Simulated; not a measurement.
## HgBr₂ squeezed and stretched

A database entry relaxed whole under r2SCAN (Cmc2_1):

```
CELL_PARAMETERS angstrom
2.34848 -3.43886 0.00000
2.34848 3.43886 0.00000
0.00000 0.00000 12.85736
ATOMIC_POSITIONS crystal
Hg 0.83711 0.16289 0.49612
Hg 0.16289 0.83711 0.99612
Br 0.10770 0.89230 0.36910
Br 0.89230 0.10770 0.86910
Br 0.43428 0.56572 0.12278
Br 0.56572 0.43428 0.62278
```

The cell was scaled uniformly, its shape held, and the atoms relaxed at each volume with plane-wave PAW DFT (r2SCAN, 500 eV, 8×8×4 Γ-centred mesh, fermi-dirac occupations of width 0.020 eV; no spin, no spin-orbit coupling). One row is withheld.

```tsv
volume (Å³/atom)	energy over the lowest (meV/atom)	pressure (GPa)
32.536	3.7	0.62
33.228	1.6	0.38
33.920	0.4	0.18
34.612	0.0	0.01
35.305	0.3	-0.13
35.997	?	?
36.689	2.5	-0.35
```

Q: Fit the pressures of the other rows to the third-order Birch-Murnaghan form.

A: With f = [(V₀/V)^(2/3) − 1]/2 and P = 3B₀f(1 + 2f)^(5/2)[1 + 3(B₀′ − 4)f/2], least squares gives V₀ = 34.65 Å³ an atom, B₀ = 7.75 GPa and B₀′ = 7.8; the rows miss the fit by less than 0.01 GPa. The slope of the energies differs from these pressures by less than 0.05 GPa.

Q: What does the withheld row hold?

A: The fit gives -0.25 GPa at 35.997 Å³; the run gave -0.23 GPa and 1.1 meV an atom.

Caveats: the shape of the cell was held, so B₀ is an upper bound where the axes differ in stiffness; 0 K, fixed nuclei; the symmetry was kept, and this need not be the phase that is stable at 0 K; one mesh for all volumes; no dispersion correction, so weakly bound layers stand too far apart; pressure is positive in compression.

Cost: 8 timed runs behind this (inputs of 6 atoms) took 2.5 to 5.5 min of wall time each (median 4.5 min), on 2 threads of Arm Neoverse V2. Launch command: `dft run input.yaml --threads 2 --pin off --max-ram 5632MiB --backend cpu --events-out ev --progress --plain --runs-dir out`. The hosts were shared, and the program was a development build.
